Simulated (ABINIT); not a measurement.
The system is SnS.

```xyz
4
Lattice="2.0740 -5.7400 0.0000 2.0740 5.7400 0.0000 0.0000 0.0000 4.1770" Properties=species:S:1:pos:R:3 pbc="T T T"
Sn    2.0740    4.3624    3.1327
Sn    2.0740   -4.3624    1.0442
S     2.0740    1.7335    3.1327
S     2.0740   -1.7335    1.0442
```

Measurements of this composition are mostly on another form, of space group No. 62.

Base run:

| Property | Result |
| --- | --- |
| Program | ABINIT 10.8.3 (patched build) |
| Functional | LDA |
| Potentials or basis | JTH PAW LDA v2.0 |
| Cutoff | 544 eV |
| k mesh | 6 × 6 × 6 |
| Occupations | fermi-dirac, width 0.05 eV |
| Spin | no spin polarisation |

Its results: band gap on the k mesh 0.57 eV, indirect (least direct gap 0.62 eV); largest force 0.555 eV/Å.

Question: The run is repeated on the same cell with these changes: k mesh from 6 × 6 × 6 to 3 × 3 × 3. What comes out?

Answer: Band gap on the k mesh 1.04 eV, direct; largest force 0.583 eV/Å.

Caveats: some runs use coarse meshes; spin-orbit coupling is left out, which moves the levels of the heavy elements; the cell was measured hot, at 905 K; an odd mesh through Γ misses points on the zone boundary, where band edges often lie (some runs).

Timing: of two timed runs behind this (LDA single point; inputs of 4 atoms), the shorter needed 22 s of wall time and the longer 2.3 min, on one thread of Arm Neoverse V1. Launch command: `abinit run.abi > log 2>&1`. The hosts were shared with other jobs.
